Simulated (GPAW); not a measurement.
Co3Mo:

```
CELL_PARAMETERS angstrom
3.56267 0.00000 0.00000
0.00000 3.56267 0.00000
0.00000 0.00000 3.56267
ATOMIC_POSITIONS crystal
Mo 0.00000 0.00000 0.00000
Co 0.00000 0.50000 0.50000
Co 0.50000 0.00000 0.50000
Co 0.50000 0.50000 0.00000
```

The cell comes from a database or a generator and needn't be the stable form of this composition.

Program: GPAW 26.7.0. Alike in all runs: task single point; level PBEsol; potentials or basis PAW data sets generated in the run's folder for this functional, pw; cell as given; k mesh 8 × 8 × 8; cutoff (eV) 600; smearing fermi-dirac 0.05 eV. Hardware: 1 thread of Intel(R) Xeon(R) 6975P-C (Granite Rapids) (shared host).

**Question.** Order these runs on this cell by their wall time, lowest first.
A. spin collinear, ferromagnetic start
B. spin collinear, antiferromagnetic start
C. spin off

**Answer.** C (31 s), A (95 s), B (200 s).
